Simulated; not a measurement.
Input of a run:

input.yaml

```yaml
crystal:
  lattice:
    - [0.0, 2.8405, 2.8405]
    - [2.8405, 0.0, 2.8405]
    - [2.8405, 2.8405, 0.0]
  atoms:
    - { symbol: Sn, position: [0.0, 0.0, 0.0] }
    - { symbol: As, position: [0.5, 0.5, 0.5] }
hamiltonian:
  xc: pbesol
  pseudopotentials: { kind: paw }
kpoints:
  mp_grid: { grid: [8, 8, 8] }
scf:
  occupations: { method: fermi_dirac, width: 0.05 }
output:
  forces: true
  stress: true
elastic:
  mode: relaxed_ion
  stencil: two_point
```

Potentials or basis: built-in PAW.

Launch:

```console
$ dft run input.yaml --threads 2 --pin off --max-ram 5632MiB --backend cpu --events-out ev --progress --plain --runs-dir out
```

Q: Predict the elastic constants C11, C12, C44.

A: 185, 23, 14 GPa.

Q: Predict the Voigt bulk modulus.

A: 77 GPa.

Q: What does it give for the band gap on the k mesh?

A: None (metal or under the smearing width).

Q: Estimate the pressure.

A: 1.4 GPa.

Elastic tensor in Voigt notation (GPa, in the Cartesian axes of the cell as first typed):
```
185  23  23   0   0   0
 23 185  23   0   0   0
 23  23 185   0   0   0
  0   0   0  14   0   0
  0   0   0   0  14   0
  0   0   0   0   0  14
```

Caveat: elastic constants of metals need much finer meshes, so these are rough; the PAW data sets come from PBE, with cores solved anew for the run's functional, which leaves a small shift of forces and pressure.

The PBEsol elastic-constant run behind this (2 atoms in its input) took 8.1 s on 2 threads of AMD EPYC 7R13 (Zen 3), with a peak memory of 0.44 GiB. The host was shared, so the time is rough. The program was a development build.
